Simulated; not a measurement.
The system is GdRh.

```
Gd Rh
1.0
     3.43500    0.00000    0.00000
     0.00000    3.43500    0.00000
     0.00000    0.00000    3.43500
Gd Rh
1 1
Cartesian
  0.0000 0.0000 0.0000
  1.7175 1.7175 1.7175
```

Base run:

* Program: an electronic-structure code
* Functional: PBE
* Potentials or basis: built-in PAW
* Cutoff: 420 eV (not typed: the program's choice for these potentials)
* k mesh: 7 × 7 × 7
* Occupations: fermi-dirac, width 0.05 eV
* Spin: collinear spin, ferromagnetic start
* Starting moments: [8.75, 0.75] μB
* Fixed moment: 9.5 μB

Its results: pressure 10.0 GPa; site moments Gd +7.42; Rh +1.22 μB.

Problem. After a change of settings the same cell gave: pressure 10.9 GPa; site moments Gd +6.10; Rh -1.56 μB. Which change was it?
A. fixed moment from 9.5 μB to 1.9 μB; moments at the start from [8.75, 0.75] to [1.75, 0.15]
B. fixed moment from 9.5 μB to 7.6 μB; moments at the start from [8.75, 0.75] to [7.0, 0.6]
C. fixed moment from 9.5 μB to 3.8 μB; moments at the start from [8.75, 0.75] to [3.5, 0.3]
D. fixed moment from 9.5 μB to 5.7 μB; moments at the start from [8.75, 0.75] to [5.25, 0.45]

Solution. C.

Caveats: the total moment is fixed, so each spin has its own Fermi level; the thresholds are loose for stress; the starting moments weren't kept (some runs).

Timing: 7 timed runs behind this (PBE single point; inputs of 2 atoms) needed 2.5 to 13 s of wall time each (median 3.4 s), on 2 threads of Arm Neoverse V1. Launch command: `dft run input.yaml --threads 2 --pin off --max-ram 5632MiB --backend cpu --events-out ev --progress --plain --runs-dir out`. The hosts were shared, so the times are rough. The program was a development build.
